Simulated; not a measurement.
## BaMn2Sb2: relaxation of cell and atoms with revPBE+D4

The system is BaMn2Sb2.

```xyz
5
Lattice="-2.2652 2.2652 6.4719 2.2652 -2.2652 6.4719 2.2652 2.2652 -6.4719" Properties=species:S:1:pos:R:3 pbc="T T T"
Ba    0.0000    0.0000    0.0000
Sb    0.0000    0.0000    4.7085
Sb    0.0000    0.0000    8.2353
Mn    2.2652    0.0000    3.2360
Mn    0.0000    2.2652    3.2360
```

The cell is a database's computed one.

```
Program             : unnamed code
Task                : relaxation of cell and atoms
Functional          : revPBE
Dispersion          : D4
Potentials or basis : built-in PAW
Cutoff              : 420 eV (not typed: the program's choice for these potentials)
k mesh              : 8 × 8 × 8
Occupations         : fermi-dirac, width 0.05 eV
Spin                : collinear spin, ferromagnetic start
Starting moments    : [0.0, 0.0, 0.0, 4.0, 4.0] μB
```

```
Relaxed volume                         : 25.69 Å³/atom
Relaxed cell                           : a = 7.251 Å, b = 7.251 Å, c = 7.251 Å, α = 144.41°, β = 144.41°, γ = 51.22°
Space group after relaxing (to 0.05 Å) : I4/mmm (No. 139)
Energy gained by relaxing              : 7.4 meV/atom
Ionic steps                            : 9
Pressure after relaxing                : 0.0 GPa
Net moment                             : 7.59 μB per cell
Absolute moment                        : 8.07 μB per cell
Site moments                           : Ba +0.05; Sb -0.06; Mn +3.58 μB
```

Step by step:
| step | energy change (eV) | largest force (eV/Å) | volume (Å³) |
| --- | --- | --- | --- |
| 1 | 0.0000 | 0.0985 | 132.83 |
| 2 | -0.0307 | 0.0701 | 129.56 |
| 3 | -0.0341 | 0.0099 | 129.28 |
| 4 | -0.0374 | 0.0045 | 128.73 |
| 5 | -0.0375 | 0.0111 | 128.67 |
| 6 | -0.0377 | 0.0146 | 128.60 |
| 7 | -0.0380 | 0.0013 | 128.45 |
| 8 | -0.0380 | 0.0012 | 128.43 |
| 9 | -0.0369 | 0.0013 | 128.43 |

Final structure:
```
CELL_PARAMETERS angstrom
-2.21605 2.21605 6.53822
2.21605 -2.21605 6.53822
2.21605 2.21605 -6.53822
ATOMIC_POSITIONS crystal
Ba 0.00000 0.00000 0.00000
Sb 0.36651 0.36651 0.00000
Sb 0.63349 0.63349 0.00000
Mn 0.25000 0.75000 0.50000
Mn 0.75000 0.25000 0.50000
```

Run time: 12 min on 2 threads of Intel(R) Xeon(R) Processor @ 2.50GHz (Skylake/Cascade Lake), on a shared host, peak memory 0.85 GiB.

Caveat: the magnetic or orbital state may not be the lowest; the plane-wave basis is chosen anew once the cell has moved, so the energies of steps on either side of that aren't comparable; only a ferromagnetic start was run, and an antiferromagnetic order may lie lower in energy; the PAW data sets come from PBE, with cores solved anew for the run's functional, which leaves a small shift of forces and pressure. Spin-orbit coupling is left out, which matters for the levels of Ba, Sb.
